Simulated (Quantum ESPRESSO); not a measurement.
## PdPt: band structure with vdW-DF-cx

Slab: PdPt, a slab with vacuum.

```xyz
6
Lattice="2.7668 0.0000 0.0000 -1.3834 2.3961 0.0000 0.0000 0.0000 26.4009" Properties=species:S:1:pos:R:3 pbc="T T T"
Pt    0.0000    1.5974    7.5000
Pd    1.3834    0.7987    9.7802
Pt    0.0000    0.0000   12.0604
Pd    0.0000    1.5974   14.3406
Pt    1.3834    0.7987   16.6207
Pd    0.0000    0.0000   18.9009
```

```json
{
 "Program": "Quantum ESPRESSO 7.5",
 "Task": "band structure",
 "Functional": "vdW-DF-cx",
 "Potentials or basis": "GBRV 1.5 PBE",
 "Cutoff": "544 eV",
 "Density cutoff": "2721 eV",
 "k mesh": "11 × 11 × 1",
 "Occupations": "cold, width 0.1 eV",
 "Spin": "no spin polarisation",
 "Boundary across the vacuum": "dipole",
 "Real-space augmentation (tqr)": "yes",
 "Tefield": "yes",
 "Dipfield": "yes",
 "Emaxpos": "0.981",
 "Eopreg": "0.0379",
 "Eamp": "0",
 "Mixing mode": "local-TF",
 "Mixing beta": "0.3",
 "Most SCF iterations": "150",
 "SCF threshold": "6e-09 Ry"
}
```

* Largest force: 0.209 eV/Å
* Band gap on the k mesh: none (metal or under the smearing width)
* Dipole across the slab: 0.09 D

Forces on the atoms (eV/Å):
```
Pt   0.000  0.000  0.080
Pd   0.000  0.000  0.198
Pt   0.000  0.000 -0.008
Pd   0.000  0.000 -0.030
Pt   0.000  0.000 -0.209
Pd   0.000  0.000 -0.031
```

Levels at the corners of the path, in eV from the Fermi level:
| point | band 45 | band 46 | band 47 | band 48 | band 49 | band 50 | band 51 | band 52 | band 53 | band 54 |
| --- | --- | --- | --- | --- | --- | --- | --- | --- | --- | --- |
| Γ | -1.32 | -1.05 | -1.05 | -0.63 | -0.63 | -0.20 | -0.20 | 0.00 | 0.00 | 0.40 |
| M | 0.21 | 0.39 | 0.46 | 0.70 | 1.07 | 2.13 | 2.85 | 3.02 | 3.45 | 3.63 |
| K | -0.39 | -0.23 | -0.19 | -0.13 | 4.95 | 5.01 | 5.29 | 6.37 | 6.41 | 6.43 |
| Γ | -1.32 | -1.05 | -1.05 | -0.63 | -0.63 | -0.20 | -0.20 | 0.00 | 0.00 | 0.40 |

It took 9.9 min on 2 MPI ranks on Arm Neoverse V1, on a shared host, peak memory 0.76 GiB a rank.

Caveat: the potentials were made for another functional, which shifts forces and pressure; real space augmentation costs some meV and hundredths of eV per Å; spin-orbit coupling is left out, which moves the levels of the heavy elements.
